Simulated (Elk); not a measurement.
Input of an Elk 11.2.3 (patched build) run:

The input elk.in:

```
tasks
  0
  21

xctype
  3

rgkmax
  8.0

gmaxvr
  14.0

lmaxapw
  9

lmaxo
  8

nrmtscf
  1.5

nempty
  8

epspot
  1e-06

epsengy
  1e-05

maxscl
  120

stype
  3

swidth
  0.001837466

tforce
  .true.

plot1d
  10 80
  0.0 0.0 0.0
  0.5 0.0 0.5
  0.5 0.25 0.75
  0.375 0.375 0.75
  0.0 0.0 0.0
  0.5 0.5 0.5
  0.625 0.25 0.625
  0.5 0.25 0.75
  0.5 0.5 0.5
  0.375 0.375 0.75

sppath
  './'

avec
  0.00000000000 6.27589006400 6.27589006400
  6.27589006400 0.00000000000 6.27589006400
  6.27589006400 6.27589006400 0.00000000000

atoms
  2
  'In.in'
  1
  0.5000000000 0.5000000000 0.5000000000   0.000 0.000 0.000
  'Ti.in'
  3
  0.2500000000 0.2500000000 0.2500000000   0.000 0.000 0.000
  0.0000000000 0.0000000000 0.0000000000   0.000 0.000 0.000
  0.7500000000 0.7500000000 0.7500000000   0.000 0.000 0.000

ngridk
  7 7 7
```

Contents of In.in:

```
 'In'                                       : spsymb
 'indium'                                   : spname
  -49.0000                                  : spzn
   209300.4102                              : spmass
  0.285714E-06    2.6000    54.7600    600    : rminsp, rmt, rmaxsp, nrmt
  16                                        : nstsp
   1   0   1   2.00000  T                   : nsp, lsp, ksp, occsp, spcore
   2   0   1   2.00000  T
   2   1   1   2.00000  T
   2   1   2   4.00000  T
   3   0   1   2.00000  T
   3   1   1   2.00000  T
   3   1   2   4.00000  T
   3   2   2   4.00000  T
   3   2   3   6.00000  T
   4   0   1   2.00000  T
   4   1   1   2.00000  F
   4   1   2   4.00000  F
   4   2   2   4.00000  F
   4   2   3   6.00000  F
   5   0   1   2.00000  F
   5   1   1   1.00000  F
   1                                        : apword
    0.1500   0  F                           : apwe0, apwdm, apwve
   0                                        : nlx
   5                                        : nlorb
   0   2                                    : lorbl, lorbord
    0.1500   0  F                           : lorbe0, lorbdm, lorbve
    0.1500   1  F
   1   2                                    : lorbl, lorbord
    0.1500   0  F                           : lorbe0, lorbdm, lorbve
    0.1500   1  F
   2   2                                    : lorbl, lorbord
    0.1500   0  F                           : lorbe0, lorbdm, lorbve
    0.1500   1  F
   1   2                                    : lorbl, lorbord
    0.1500   0  F                           : lorbe0, lorbdm, lorbve
   -2.7840   0  T
   2   2                                    : lorbl, lorbord
    0.1500   0  F                           : lorbe0, lorbdm, lorbve
   -0.6687   0  T
```

Ti.in

```
 'Ti'                                       : spsymb
 'titanium'                                 : spname
  -22.0000                                  : spzn
   87256.20317                              : spmass
  0.426401E-06    2.4000    49.1981    500    : rminsp, rmt, rmaxsp, nrmt
   9                                        : nstsp
   1   0   1   2.00000  T                   : nsp, lsp, ksp, occsp, spcore
   2   0   1   2.00000  T
   2   1   1   2.00000  T
   2   1   2   4.00000  T
   3   0   1   2.00000  F
   3   1   1   2.00000  F
   3   1   2   4.00000  F
   3   2   2   2.00000  F
   4   0   1   2.00000  F
   1                                        : apword
    0.1500   0  F                           : apwe0, apwdm, apwve
   0                                        : nlx
   5                                        : nlorb
   0   2                                    : lorbl, lorbord
    0.1500   0  F                           : lorbe0, lorbdm, lorbve
    0.1500   1  F
   1   2                                    : lorbl, lorbord
    0.1500   0  F                           : lorbe0, lorbdm, lorbve
    0.1500   1  F
   2   2                                    : lorbl, lorbord
    0.1500   0  F                           : lorbe0, lorbdm, lorbve
    0.1500   1  F
   0   2                                    : lorbl, lorbord
    0.1500   0  F                           : lorbe0, lorbdm, lorbve
   -2.2872   0  T
   1   2                                    : lorbl, lorbord
    0.1500   0  F                           : lorbe0, lorbdm, lorbve
   -1.4164   0  T
```

Potentials or basis: APW+lo.

Run with:

```console
$ OMP_NUM_THREADS=4 elk
```

(1) What does it give for the density of states at the Fermi level?

(2) Estimate the band gap along the path.

Answers

(1) 8.65 states/eV per cell.

(2) none (metal or under the smearing width).

Caveat: spin-orbit coupling is left out, which moves the levels of the heavy elements; some core charge leaks from the spheres.

Time and hardware: the LDA band structure behind this (4 atoms in its input) needed 18 s on 4 threads of Arm Neoverse V2. The host was shared, so the time is rough.
